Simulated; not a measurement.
**MoIr under changes of volume**

One of the cells (14.639 Å³/atom); the others are scaled copies at fixed shape and fractional positions:

```
Ir Mo
1.0
     4.42900    0.00000    0.00000
     0.00000    2.75200    0.00000
     0.00000    0.00000    4.80400
Ir Mo
2 2
Direct
  0.75000 0.50000 0.33300
  0.25000 0.50000 0.66700
  0.75000 0.00000 0.83300
  0.25000 0.00000 0.16700
```

| Property | Result |
| --- | --- |
| Program | unnamed code |
| Functional | PBE |
| Potentials or basis | built-in PAW |
| Cutoff | 420 eV (not typed: the program's choice for these potentials) |
| k mesh | 6 × 10 × 6 |
| Occupations | fermi-dirac, width 0.05 eV |
| Spin | no spin polarisation |

| volume (Å³/atom) | energy over the lowest point (meV/atom) | pressure (GPa) | largest force (eV/Å) |
| --- | --- | --- | --- |
| 13.760 | 109.32 | 31.6 | 0.683 |
| 14.053 | 60.07 | 22.5 | 0.671 |
| 14.346 | 26.49 | 14.4 | 0.660 |
| 14.639 | 6.96 | 7.2 | 0.650 |
| 14.931 | 0.00 | 0.7 | 0.640 |
| 15.224 | 4.29 | -5.2 | 0.630 |
| 15.517 | ? | ? | ? |

Task: What does the run at 15.517 Å³/atom give?

Result: Energy over the lowest point 18.65 meV/atom; pressure -10.4 GPa; largest force 0.621 eV/Å.

Worked out: A Birch-Murnaghan fit of order 3 (a polynomial in V^(-2/3)) to the other rows has its minimum at 14.96 Å³/atom with B0 = V·E''(V) = 311 GPa and B' = 4.6 at fixed shape and positions, which overstates the stiffness. It gives 18.70 meV/atom at 15.517 Å³/atom, against the run's 18.65, and -dE/dV = -10.4 GPa, against -10.4.

Energies are extrapolated to zero smearing.

Time and hardware: 7 timed runs behind this (PBE single point; inputs of 4 atoms) took 4.1 to 6.4 s of wall time each (median 4.5 s), on 2 threads of Arm Neoverse V1. Launch command: `dft run input.yaml --threads 2 --pin off --max-ram 5120MiB --backend cpu --events-out ev --progress --plain --runs-dir out`. The hosts were shared, so the times are rough. The program was a development build.
